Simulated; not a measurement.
# AgI, one cell by several methods

```yaml
crystal:
  lattice:
    - [4.58000, -0.04580, -0.04580]
    - [-0.04580, 4.58000, -0.04580]
    - [-0.06000, -0.06000, 6.00000]
  atoms:
    - { symbol: Ag, position: [0.00000, 0.00000, 0.00000] }
    - { symbol: Ag, position: [0.50000, 0.50000, 0.00000] }
    - { symbol: I, position: [0.50000, 0.00000, 0.30000] }
    - { symbol: I, position: [0.00000, 0.50000, 0.70000] }
```

Atoms are numbered in the order listed.

The cell is COD entry 1509387, as deposited and not checked against the literature; nothing was relaxed. The listed cell was then made from it by scaling, straining or moving an atom.

No spin–orbit coupling, which matters for the heavy atoms here.

Levels of theory: DFT, PBEsol, PAW with the program's default frozen-core files, scalar-relativistic; DFT, PBEsol, all-electron PAW with datasets made for the crystal, scalar-relativistic; DFT, PBEsol, all-electron LAPW, scalar-relativistic.

For PAW: a Γ-centred 5×5×4 k mesh, Fermi–Dirac smearing of 0.01 eV, cutoff 420 eV, no spin polarisation; the PAW files were made with PBE, and the program remakes their frozen cores for this functional. The crystal-made all-electron datasets (AE datasets) take a cutoff of 240 eV at this cell. LAPW targets a basis error of 1 meV/atom. The runs share mesh, smearing and spin set-up. Plane-wave (PAW) pressures include the program's estimate of the Pulay term.

Stress and pressure are positive in compression.

The change that made this cell: equal xy, yz and zx engineering shear strains of -2 %.

| quantity | PAW | AE datasets | LAPW |
| --- | --- | --- | --- |
| pressure (GPa) | -2.18 | -2.17 | -2.17 |
| stress xx (GPa) | -2.39 | -2.39 | -2.38 |
| stress zz (GPa) | -1.76 | -1.75 | -1.75 |
| stress yz (GPa) | 0.42 | 0.42 | 0.42 |
| stress xz (GPa) | 0.42 | 0.42 | 0.42 |
| force on Ag1, x (eV/Å) | -0.054 | -0.054 | -0.054 |
| force on I3, z (eV/Å) | -0.470 | -0.468 | -0.469 |
| band gap (eV) | 1.136 | 1.137 | 1.137 |

PAW's pressure differs from the LAPW value by about 0.01 GPa or less.

Timing: 3 timed runs behind this (inputs of 4 atoms) took 6.7 to 28 s of wall time each, on one thread of Intel Xeon 6975P-C (Granite Rapids). Launch command: `dft run input.yaml --threads 1 --pin off --max-ram 6144MiB --backend cpu --events-out ev --progress --plain --runs-dir out`. The hosts were shared with other jobs. The program was a development build.
